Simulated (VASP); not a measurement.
# ZrNbB2 under changes of volume

One of the cells (12.812 Å³/atom); the others are scaled copies at fixed shape and fractional positions:

```
CELL_PARAMETERS angstrom
3.21412 0.00000 0.00000
0.00000 1.72477 4.62237
0.00000 -1.72477 4.62237
ATOMIC_POSITIONS crystal
Nb 0.50000 0.86177 0.86177
Zr 0.00000 0.14837 0.14837
B 0.00000 0.44188 0.44188
B 0.50000 0.54797 0.54797
```

The cell comes from a database or a generator and needn't be the stable form of this composition.

| Property | Result |
| --- | --- |
| Program | VASP 6.6.1 |
| Functional | PBEsol |
| Potentials or basis | VASP PAW PBE potentials, release 64 (Nb_sv, Zr_sv, B) |
| Cutoff | 520 eV |
| k mesh | 8 × 8 × 8 |
| Occupations | fermi-dirac, width 0.05 eV |
| Spin | no spin polarisation |

```tsv
volume (Å³/atom)	energy over the lowest point (meV/atom)	pressure (GPa)	largest force (eV/Å)
11.807	8.86	7.9	0.225
12.059	0.49	2.6	0.112
12.310	0.00	-2.2	0.039
12.812	19.82	-10.4	0.173
13.064	?	?	?
13.315	63.12	-17.1	0.328
```

Task: What does the run at 13.064 Å³/atom give?

Result: Energy over the lowest point 38.83 meV/atom; pressure -13.9 GPa; largest force 0.253 eV/Å.

Worked out: A Birch-Murnaghan fit of order 3 (a polynomial in V^(-2/3)) to the other rows has its minimum at 12.20 Å³/atom with B0 = V·E''(V) = 231 GPa and B' = 3.9 at fixed shape and positions, which overstates the stiffness. It gives 38.86 meV/atom at 13.064 Å³/atom, against the run's 38.83, and -dE/dV = -13.9 GPa, against -13.9.

Energies are extrapolated to zero smearing.

Caveats: the PAW data sets were made with another functional, which shifts forces and pressure a little.

Timing: 6 timed runs behind this (PBEsol equation of state; inputs of 4 atoms) took 49 to 58 s of wall time each (median 53 s), on one MPI rank of Intel Xeon 6975P-C (Granite Rapids). Launch command: `mpirun -np 1 vasp_std > vasp.out`. The hosts were shared with other jobs, which can slow a run.
